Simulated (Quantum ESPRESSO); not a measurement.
# BaFeO3 (Pm-3m) in Quantum ESPRESSO: further runs

Aim: see how the results for BaFeO3 move with the level of theory and the settings. Levels: PBEsol, LDA. Tasks: band structure, single point, equation of state.

Everything below comes from runs of Quantum ESPRESSO 7.5. Logs are shortened: lines on timing, memory, paths and dates and some standing lists are left out, and cuts for length are marked.

## Step 1: Starting point

It takes space group Pm-3m (No. 221, cubic). Conventional cell: a = 4.020 Å, b = 4.020 Å, c = 4.020 Å, α = 90.00°, β = 90.00°, γ = 90.00°. Around Ba (site symmetry m-3m) lie 12 O at 2.84 Å. Fe (site symmetry m-3m) is surrounded by 6 O at 2.01 Å. O (site symmetry 4/mmm) has 2 Fe at 2.01 Å as nearest neighbours.

## Step 2: Band structure, PBEsol, collinear spin, ferromagnetic start

Input file pw.in:

```
&CONTROL
  calculation = 'scf'
  prefix = 'pwscf'
  outdir = './tmp'
  pseudo_dir = './pseudo'
  tprnfor = .true.
  tstress = .true.
  disk_io = 'low'
/
&SYSTEM
  ibrav = 0
  nat = 5
  ntyp = 3
  ecutwfc = 56
  ecutrho = 448
  nbnd = 34
  occupations = 'smearing'
  smearing = 'fd'
  degauss = 0.00367493
  nspin = 2
  starting_magnetization(1) = 0
  starting_magnetization(2) = 0.1875
  starting_magnetization(3) = 0
/
&ELECTRONS
  conv_thr = 1d-09
  electron_maxstep = 120
  mixing_beta = 0.3
/
ATOMIC_SPECIES
Ba   137.3270 ba_pbesol_v1.uspp.F.UPF
Fe    55.8450 fe_pbesol_v1.5.uspp.F.UPF
O     15.9990 o_pbesol_v1.2.uspp.F.UPF
CELL_PARAMETERS angstrom
   4.0200000000    0.0000000000    0.0000000000
   0.0000000000    4.0200000000    0.0000000000
   0.0000000000    0.0000000000    4.0200000000
ATOMIC_POSITIONS crystal
Ba     0.0000000000    0.0000000000    0.0000000000
Fe     0.5000000000    0.5000000000    0.5000000000
O      0.5000000000    0.0000000000    0.5000000000
O      0.0000000000    0.5000000000    0.5000000000
O      0.5000000000    0.5000000000    0.0000000000
K_POINTS automatic
7 7 7 0 0 0
```

Input file bands.in:

```
&CONTROL
  calculation = 'bands'
  prefix = 'pwscf'
  outdir = './tmp'
  pseudo_dir = './pseudo'
  disk_io = 'low'
  verbosity = 'high'
/
&SYSTEM
  ibrav = 0
  nat = 5
  ntyp = 3
  ecutwfc = 56
  ecutrho = 448
  nbnd = 34
  occupations = 'smearing'
  smearing = 'fd'
  degauss = 0.00367493
  nspin = 2
  starting_magnetization(1) = 0
  starting_magnetization(2) = 0.1875
  starting_magnetization(3) = 0
/
&ELECTRONS
  conv_thr = 1d-08
  electron_maxstep = 120
  mixing_beta = 0.3
  diago_full_acc = .true.
  startingwfc = 'random'
/
ATOMIC_SPECIES
Ba   137.3270 ba_pbesol_v1.uspp.F.UPF
Fe    55.8450 fe_pbesol_v1.5.uspp.F.UPF
O     15.9990 o_pbesol_v1.2.uspp.F.UPF
CELL_PARAMETERS angstrom
   4.0200000000    0.0000000000    0.0000000000
   0.0000000000    4.0200000000    0.0000000000
   0.0000000000    0.0000000000    4.0200000000
ATOMIC_POSITIONS crystal
Ba     0.0000000000    0.0000000000    0.0000000000
Fe     0.5000000000    0.5000000000    0.5000000000
O      0.5000000000    0.0000000000    0.5000000000
O      0.0000000000    0.5000000000    0.5000000000
O      0.5000000000    0.5000000000    0.0000000000
K_POINTS crystal
60
 0.0000000000  0.0000000000  0.0000000000 1
 0.0000000000  0.0714285714  0.0000000000 1
 0.0000000000  0.1428571429  0.0000000000 1
 0.0000000000  0.2142857143  0.0000000000 1
 0.0000000000  0.2857142857  0.0000000000 1
 0.0000000000  0.3571428571  0.0000000000 1
 0.0000000000  0.4285714286  0.0000000000 1
 0.0000000000  0.5000000000  0.0000000000 1
 0.0714285714  0.5000000000  0.0000000000 1
 0.1428571429  0.5000000000  0.0000000000 1
 0.2142857143  0.5000000000  0.0000000000 1
 0.2857142857  0.5000000000  0.0000000000 1
 0.3571428571  0.5000000000  0.0000000000 1
 0.4285714286  0.5000000000  0.0000000000 1
 0.5000000000  0.5000000000  0.0000000000 1
 0.4545454545  0.4545454545  0.0000000000 1
 0.4090909091  0.4090909091  0.0000000000 1
 0.3636363636  0.3636363636  0.0000000000 1
 0.3181818182  0.3181818182  0.0000000000 1
 0.2727272727  0.2727272727  0.0000000000 1
 0.2272727273  0.2272727273  0.0000000000 1
 0.1818181818  0.1818181818  0.0000000000 1
 0.1363636364  0.1363636364  0.0000000000 1
 0.0909090909  0.0909090909  0.0000000000 1
 0.0454545455  0.0454545455  0.0000000000 1
 0.0000000000  0.0000000000  0.0000000000 1
 0.0357142857  0.0357142857  0.0357142857 1
 0.0714285714  0.0714285714  0.0714285714 1
 0.1071428571  0.1071428571  0.1071428571 1
 0.1428571429  0.1428571429  0.1428571429 1
 0.1785714286  0.1785714286  0.1785714286 1
 0.2142857143  0.2142857143  0.2142857143 1
 0.2500000000  0.2500000000  0.2500000000 1
 0.2857142857  0.2857142857  0.2857142857 1
 0.3214285714  0.3214285714  0.3214285714 1
 0.3571428571  0.3571428571  0.3571428571 1
 0.3928571429  0.3928571429  0.3928571429 1
 0.4285714286  0.4285714286  0.4285714286 1
 0.4642857143  0.4642857143  0.4642857143 1
 0.5000000000  0.5000000000  0.5000000000 1
 0.4545454545  0.5000000000  0.4545454545 1
 0.4090909091  0.5000000000  0.4090909091 1
 0.3636363636  0.5000000000  0.3636363636 1
 0.3181818182  0.5000000000  0.3181818182 1
 0.2727272727  0.5000000000  0.2727272727 1
 0.2272727273  0.5000000000  0.2272727273 1
 0.1818181818  0.5000000000  0.1818181818 1
 0.1363636364  0.5000000000  0.1363636364 1
 0.0909090909  0.5000000000  0.0909090909 1
 0.0454545455  0.5000000000  0.0454545455 1
 0.0000000000  0.5000000000  0.0000000000 1
 0.5000000000  0.5000000000  0.0000000000 1
 0.5000000000  0.5000000000  0.0625000000 1
 0.5000000000  0.5000000000  0.1250000000 1
 0.5000000000  0.5000000000  0.1875000000 1
 0.5000000000  0.5000000000  0.2500000000 1
 0.5000000000  0.5000000000  0.3125000000 1
 0.5000000000  0.5000000000  0.3750000000 1
 0.5000000000  0.5000000000  0.4375000000 1
 0.5000000000  0.5000000000  0.5000000000 1
```

Potentials or basis: GBRV 1.5 PBEsol.

Launch:

```bash
$ OMP_NUM_THREADS=1 mpirun -n 2 pw.x -nk 2 -in pw.in > pw.out
$ OMP_NUM_THREADS=1 mpirun -n 2 pw.x -nk 2 -in bands.in > bands.out
```

pw.out:

```text
This program is part of the open-source Quantum ESPRESSO suite
     for quantum simulation of materials; please cite
         "P. Giannozzi et al., J. Phys.:Condens. Matter 21 395502 (2009);
         "P. Giannozzi et al., J. Phys.:Condens. Matter 29 465901 (2017);
         "P. Giannozzi et al., J. Chem. Phys. 152 154105 (2020);
     in publications or presentations arising from this work. More details at

     Message from routine setup:
     using ibrav=0 with symmetry is DISCOURAGED, use correct ibrav instead

     K-points division:     npool     =       2
     Subspace diagonalization in iterative solution of the eigenvalue problem:
     a serial algorithm will be used

     G-vector sticks info
     --------------------
     sticks:   dense  smooth     PW     G-vecs:    dense   smooth      PW
     Sum        2061    1033    293                70319    24837    3887

     Using Slab Decomposition

     bravais-lattice index     =            0
     lattice parameter (alat)  =       7.5967  a.u.
     unit-cell volume          =     438.4043 (a.u.)^3
     number of atoms/cell      =            5
     number of atomic types    =            3
     number of electrons       =        44.00
     number of Kohn-Sham states=           34
     kinetic-energy cutoff     =      56.0000  Ry
     charge density cutoff     =     448.0000  Ry
     scf convergence threshold =      1.0E-09
     mixing beta               =       0.3000
     number of iterations used =            8  plain     mixing
     Exchange-correlation= SLA  PW   PSX  PSC
                           (   1   4  10   8   0   0   0)

     celldm(1)=   7.596699  celldm(2)=   0.000000  celldm(3)=   0.000000
     celldm(4)=   0.000000  celldm(5)=   0.000000  celldm(6)=   0.000000

     crystal axes: (cart. coord. in units of alat)
               a(1) = (   1.000000   0.000000   0.000000 )
               a(2) = (   0.000000   1.000000   0.000000 )
               a(3) = (   0.000000   0.000000   1.000000 )

     reciprocal axes: (cart. coord. in units 2 pi/alat)
               b(1) = (  1.000000  0.000000  0.000000 )
               b(2) = (  0.000000  1.000000  0.000000 )
               b(3) = (  0.000000  0.000000  1.000000 )

     PseudoPot. # 1 for Ba read from file:
     ba_pbesol_v1.uspp.F.UPF
     Pseudo is Ultrasoft + core correction, Zval = 10.0
     Generated by new atomic code, or converted to UPF format
     Using radial grid of  907 points,  7 beta functions with:
                l(1) =   0
                l(2) =   0
                l(3) =   1
                l(4) =   1
                l(5) =   2
                l(6) =   2
                l(7) =   3
     Q(r) pseudized with  6 coefficients,  rinner =    1.700   1.700   1.700
                                                       1.700   1.700   1.700
                                                       1.700

     PseudoPot. # 2 for Fe read from file:
     fe_pbesol_v1.5.uspp.F.UPF
     Pseudo is Ultrasoft + core correction, Zval = 16.0
     Generated by new atomic code, or converted to UPF format
     Using radial grid of  861 points,  6 beta functions with:
                l(1) =   0
                l(2) =   0
                l(3) =   1
                l(4) =   1
                l(5) =   2
                l(6) =   2
     Q(r) pseudized with  8 coefficients,  rinner =    1.000   1.000   1.000
                                                       1.000   1.000

     PseudoPot. # 3 for O  read from file:
     o_pbesol_v1.2.uspp.F.UPF
     Pseudo is Ultrasoft + core correction, Zval =  6.0
     Generated by new atomic code, or converted to UPF format
     Using radial grid of  737 points,  5 beta functions with:
                l(1) =   0
                l(2) =   0
                l(3) =   1
                l(4) =   1
                l(5) =   2
     Q(r) pseudized with  8 coefficients,  rinner =    0.900   0.900   0.900
                                                       0.900   0.900

     atomic species   valence    mass     pseudopotential
     Ba               10.00   137.32700     Ba( 1.00)
     Fe               16.00    55.84500     Fe( 1.00)
     O                 6.00    15.99900     O ( 1.00)

     Starting magnetic structure
     atomic species   magnetization
     Ba              0.000
     Fe              0.188
     O               0.000

     48 Sym. Ops., with inversion, found

   Cartesian axes

     site n.     atom                  positions (alat units)
         1        Ba     tau(   1) = (   0.0000000   0.0000000   0.0000000  )
         2        Fe     tau(   2) = (   0.5000000   0.5000000   0.5000000  )
         3        O      tau(   3) = (   0.5000000   0.0000000   0.5000000  )
         4        O      tau(   4) = (   0.0000000   0.5000000   0.5000000  )
         5        O      tau(   5) = (   0.5000000   0.5000000   0.0000000  )

     number of k points=    20  Fermi-Dirac smearing, width (Ry)=  0.0037
                       cart. coord. in units 2pi/alat
        k(    1) = (   0.0000000   0.0000000   0.0000000), wk =   0.0029155
        k(    2) = (   0.0000000   0.0000000   0.1428571), wk =   0.0174927
        k(    3) = (   0.0000000   0.0000000   0.2857143), wk =   0.0174927
        k(    4) = (   0.0000000   0.0000000   0.4285714), wk =   0.0174927
        k(    5) = (   0.0000000   0.1428571   0.1428571), wk =   0.0349854
        k(    6) = (   0.0000000   0.1428571   0.2857143), wk =   0.0699708
[... 12 lines left out ...]
        k(   19) = (   0.2857143   0.4285714   0.4285714), wk =   0.0699708
        k(   20) = (   0.4285714   0.4285714   0.4285714), wk =   0.0233236

     Dense  grid:    70319 G-vectors     FFT dimensions: (  54,  54,  54)

     Smooth grid:    24837 G-vectors     FFT dimensions: (  40,  40,  40)

     Check: negative core charge=   -0.000012
     Generating pointlists ...
     new r_m :   0.2917 (alat units)  2.2158 (a.u.) for type    1
     new r_m :   0.2063 (alat units)  1.5668 (a.u.) for type    2
     new r_m :   0.2063 (alat units)  1.5668 (a.u.) for type    3

     Initial potential from superposition of free atoms

     starting charge      42.9862, renormalised to      44.0000

     negative rho (up, down):  4.911E-02 4.912E-02
     Starting wfcs are   38 randomized atomic wfcs

     Self-consistent Calculation

     iteration #  1     ecut=    56.00 Ry     beta= 0.30
     Davidson diagonalization with overlap
     ethr =  1.00E-02,  avg # of iterations =  5.3

     negative rho (up, down):  4.739E-02 4.741E-02

     total energy              =    -416.98422741 Ry
     estimated scf accuracy    <       1.13152047 Ry

     total magnetization       =     3.91 Bohr mag/cell
     absolute magnetization    =     3.96 Bohr mag/cell
[... 145 lines left out ...]
     iteration # 14     ecut=    56.00 Ry     beta= 0.30
     Davidson diagonalization with overlap
     ethr =  6.88E-12,  avg # of iterations =  1.2

     negative rho (up, down):  4.397E-02 4.386E-02

     Magnetic moment per site  (integrated on atomic sphere of radius R)
     atom   1 (R=0.292)  charge=  6.8795  magn=  0.0129
     atom   2 (R=0.206)  charge= 13.0533  magn=  3.0299
     atom   3 (R=0.206)  charge=  5.3977  magn=  0.1752
     atom   4 (R=0.206)  charge=  5.3977  magn=  0.1752
     atom   5 (R=0.206)  charge=  5.3977  magn=  0.1752

     End of self-consistent calculation

 ------ SPIN UP ------------

          k = 0.0000 0.0000 0.0000 (  3071 PWs)   bands (ev):

   -80.0637 -46.1559 -46.1559 -46.1559 -14.9201  -7.5941  -6.5863  -6.5863
    -0.1245  -0.1245  -0.1245   6.3327   6.3327   6.3327   6.3732   6.3732
     6.3732   7.4062   7.4062   8.3372   8.3372   8.3372   9.2194   9.2194
     9.2194  14.7769  14.7769  15.9878  17.7880  17.7880  17.7880  19.9611
    21.3540  21.3544

          k = 0.0000 0.0000 0.1429 (  3074 PWs)   bands (ev):
[... 145 lines left out ...]
   -80.0638 -46.1564 -46.1564 -46.1564 -14.6655  -6.8475  -6.7529  -6.7529
    -0.7417  -0.7417  -0.6370   3.7789   4.2513   4.2513   5.5608   5.6545
     5.6545   9.1016   9.1591   9.1591   9.2449   9.2449   9.3012  11.7802
    11.7802  16.4991  16.5406  16.5406  19.5827  19.5827  20.4622  20.7454
    20.8655  20.8655

 ------ SPIN DOWN ----------

          k = 0.0000 0.0000 0.0000 (  3071 PWs)   bands (ev):

   -76.0420 -42.2510 -42.2510 -42.2510 -14.9022  -7.2865  -6.2337  -6.2337
    -0.0941  -0.0941  -0.0941   6.5499   6.5499   6.5499   8.7387   8.7387
     8.7387   9.5485   9.5485   9.5485   9.7452   9.7452   9.7452  10.6695
    10.6695  14.8424  14.8424  16.4208  17.9627  17.9627  17.9627  20.7190
    21.3882  21.3887

          k = 0.0000 0.0000 0.1429 (  3074 PWs)   bands (ev):
[... 145 lines left out ...]
   -76.0421 -42.2519 -42.2519 -42.2519 -14.6540  -6.5319  -6.4336  -6.4336
    -0.6844  -0.6844  -0.5814   4.0794   5.7224   5.7224   7.1403   7.3017
     7.3017   9.6534   9.6534   9.7399  11.4502  11.4664  11.4664  13.7993
    13.7993  16.6177  16.6590  16.6590  19.6312  19.6312  20.5044  20.7904
    20.8861  20.8863

     the Fermi energy is     9.9763 ev

!    total energy              =    -417.33833134 Ry
     estimated scf accuracy    <          1.9E-10 Ry
     smearing contrib. (-TS)   =      -0.00025612 Ry
     internal energy E=F+TS    =    -417.33807522 Ry

     The total energy is F=E-TS. E is the sum of the following terms:
     one-electron contribution =    -210.12762185 Ry
     hartree contribution      =     129.28361751 Ry
     xc contribution           =     -77.97192260 Ry
     ewald contribution        =    -258.52214827 Ry

     total magnetization       =     3.87 Bohr mag/cell
     absolute magnetization    =     3.94 Bohr mag/cell

     convergence has been achieved in  14 iterations

     negative rho (up, down):  4.397E-02 4.386E-02

     Forces acting on atoms (cartesian axes, Ry/au):

     atom    1 type  1   force =     0.00000000    0.00000000    0.00000000
     atom    2 type  2   force =     0.00000000    0.00000000    0.00000000
     atom    3 type  3   force =     0.00000000    0.00000000    0.00000000
     atom    4 type  3   force =     0.00000000    0.00000000    0.00000000
     atom    5 type  3   force =     0.00000000    0.00000000    0.00000000

     Total force =     0.000000     Total SCF correction =     0.000000

     Computing stress (Cartesian axis) and pressure

     negative rho (up, down):  4.397E-02 4.386E-02
          total   stress  (Ry/bohr**3)                   (kbar)     P=     -112.90
  -0.00076746   0.00000000   0.00000000         -112.90        0.00        0.00
   0.00000000  -0.00076746   0.00000000            0.00     -112.90        0.00
   0.00000000   0.00000000  -0.00076746            0.00        0.00     -112.90

=------------------------------------------------------------------------------=
   JOB DONE.
=------------------------------------------------------------------------------=
```

Run time: 2.5 min. Hardware: 2 MPI ranks of Arm Neoverse V2, shared host; peak memory 0.68 GiB.

What came out:

| Property | Result |
| --- | --- |
| Free energy | -5678.1773 eV |
| Pressure | -11.3 GPa |
| Band gap on the k mesh | none (metal or under the smearing width) |
| Net moment | 3.87 μB per cell |
| Absolute moment | 3.94 μB per cell |
| Site moments | Ba +0.01; Fe +3.03; O +0.18 μB |
| Valence electrons inside the program's atomic spheres | Ba 6.88; Fe 13.05; O 5.40 |

Levels at the corners of the path, in eV from the Fermi level:
Spin up:
```csv
point,band 21,band 22,band 23,band 24,band 25,band 26,band 27,band 28
Γ,-1.64,-1.64,-0.76,-0.76,-0.76,4.80,4.80,6.01
X,-1.44,-1.44,-0.80,-0.80,-0.11,6.70,7.25,8.08
M,-1.45,-1.24,-1.24,-0.68,1.98,7.49,7.81,9.39
Γ,-1.64,-1.64,-0.76,-0.76,-0.76,4.80,4.80,6.01
R,-0.62,-0.62,-0.62,1.99,1.99,6.28,6.28,6.28
X,-1.44,-1.44,-0.80,-0.80,-0.11,6.70,7.25,8.08
M,-1.45,-1.24,-1.24,-0.68,1.98,7.49,7.81,9.39
R,-0.62,-0.62,-0.62,1.99,1.99,6.28,6.28,6.28
```
Spin down:
| point | band 18 | band 19 | band 20 | band 21 | band 22 | band 23 |
| --- | --- | --- | --- | --- | --- | --- |
| Γ | -0.43 | -0.43 | -0.43 | -0.23 | -0.23 | -0.23 |
| X | -2.02 | -1.14 | -1.14 | -0.18 | 0.70 | 1.19 |
| M | -1.06 | -1.06 | -0.24 | 1.10 | 1.10 | 1.24 |
| Γ | -0.43 | -0.43 | -0.43 | -0.23 | -0.23 | -0.23 |
| R | -0.18 | -0.18 | -0.18 | 1.55 | 1.55 | 1.55 |
| X | -2.02 | -1.14 | -1.14 | -0.18 | 0.70 | 1.19 |
| M | -1.06 | -1.06 | -0.24 | 1.10 | 1.10 | 1.24 |
| R | -0.18 | -0.18 | -0.18 | 1.55 | 1.55 | 1.55 |

Caveat: spin-orbit coupling is left out, which moves the levels of the heavy elements; a cell with one magnetic atom can't hold antiferromagnetic order, which such compounds often take; semilocal functionals often make such compounds metallic where correlation or magnetic order opens a gap, which also shifts bond lengths. With open d or f shells a metallic result of PBEsol can be an artefact of self-interaction; +U or a hybrid may open a gap.

[end of part 1 of 2]
